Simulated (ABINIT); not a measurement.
ScS:

```
Sc S
1.0
     0.00000    2.58300    2.58300
     2.58300    0.00000    2.58300
     2.58300    2.58300    0.00000
Sc S
1 1
Direct
  0.50000 0.50000 0.50000
  0.00000 0.00000 0.00000
```

Base run:

```yaml
Program: ABINIT 10.8.3 (patched build)
Functional: BP86
Potentials_or_basis: JTH PAW PBE v2.0
Cutoff: 544 eV
k_mesh: 9 × 9 × 9
Occupations: fermi-dirac, width 0.05 eV
Spin: no spin polarisation
```

Its results: band gap on the k mesh none (metal or under the smearing width); pressure 3.7 GPa.

**Question.** After a change of settings the same cell gave: band gap on the k mesh none (metal or under the smearing width); pressure 7.7 GPa. Which change was it?
A. functional from BP86 to PBEsol; k mesh from 9 × 9 × 9 to 5 × 5 × 5
B. functional from BP86 to LDA; potentials or basis from JTH PAW PBE v2.0 to PseudoDojo NC SR LDA v0.4.1 standard; cutoff from 544 eV to 1061 eV
C. functional from BP86 to rPW86PBE
D. functional from BP86 to LDA-PZ; potentials or basis from JTH PAW PBE v2.0 to JTH PAW LDA v2.0

**Answer.** C.

Caveats: the PAW data sets were made with another functional, which shifts forces and pressure a little.

Timing: 10 timed runs behind this (inputs of 2 atoms) took 13 s to 2.7 min of wall time each (median 73 s), on one thread of Arm Neoverse V1 or Arm Neoverse V2. Of these: PBEsol single point, 13 s; LDA band structure (2 runs), 2.5 to 2.7 min each. The times give a sense of scale, and aren't a controlled comparison. The hosts were shared with other jobs.
